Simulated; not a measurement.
47Ti nuclear quadrupole resonance in LiTi2O4

Cell: an entry of the Crystallography Open Database (COD) whose atoms were relaxed with PBE, the cell held.

```yaml
crystal:
  lattice:
    - [0.00000, 4.19550, 4.19550]
    - [4.19550, 0.00000, 4.19550]
    - [4.19550, 4.19550, 0.00000]
  atoms:
    - { symbol: Li, position: [0.50000, 0.50000, 0.50000] }
    - { symbol: Li, position: [0.75000, 0.75000, 0.75000] }
    - { symbol: Ti, position: [0.12500, 0.12500, 0.12500] }
    - { symbol: Ti, position: [0.62500, 0.12500, 0.12500] }
    - { symbol: Ti, position: [0.12500, 0.12500, 0.62500] }
    - { symbol: Ti, position: [0.12500, 0.62500, 0.12500] }
    - { symbol: O, position: [0.88685, 0.88685, 0.88685] }
    - { symbol: O, position: [0.91056, 0.36315, 0.36315] }
    - { symbol: O, position: [0.88685, 0.88685, 0.33944] }
    - { symbol: O, position: [0.36315, 0.91056, 0.36315] }
    - { symbol: O, position: [0.33944, 0.88685, 0.88685] }
    - { symbol: O, position: [0.36315, 0.36315, 0.36315] }
    - { symbol: O, position: [0.88685, 0.33944, 0.88685] }
    - { symbol: O, position: [0.36315, 0.36315, 0.91056] }
```

Sites (sets of like atoms) are named by element and the number of their first atom in this list.

Method: Kohn–Sham DFT, PBE, plane waves and PAW, scalar-relativistic, 420 eV cutoff, Γ-centred 7×7×7 k-points, Fermi–Dirac smearing 0.05 eV.

47Ti: I = 5/2, Q = 302.0 mb (year-2017 value). Static lattice, zero field.

(1) At which frequencies do the 47Ti NQR lines lie?

(2) And for 49Ti (I = 7/2, Q = 247.0 mb) on Ti?

## Answers

(1) For I = 5/2 and η = 0 the lines are 3|C_Q|/20 and twice that; η pulls their ratio below 2.

```json
{"site": "Ti", "atoms": "3, 4, 5, 6", "V_zz (10²¹ V/m²)": "0.92", "C_Q (MHz)": "6.72", "η": "0.00", "line frequencies (MHz)": "1.01, 2.01"}
```

(2) C_Q scales with Q to 5.49 MHz, with lines at 0.392, 0.785, 1.18 MHz.

An axis of threefold or higher order runs through Ti, so V_zz lies along it and η is zero.

With no gap above 0.1 eV, as in a metal, the gradients converge slowly in k; expect changes of a tenth or more on a denser mesh. Semilocal functionals can leave a metal where correlation in the d or f shell opens a gap in the real compound, and that would change the values at and beside Ti.

Run time: the run behind this (14 atoms in its input) took 50 s (wall time) on one thread of Intel Xeon Platinum 8488C (Sapphire Rapids). The command was `dft run input.yaml --threads 1 --pin off --max-ram 2560MiB --backend cpu --events-out ev --progress --plain --runs-dir out`. The host was shared with other jobs. The program was a development build.
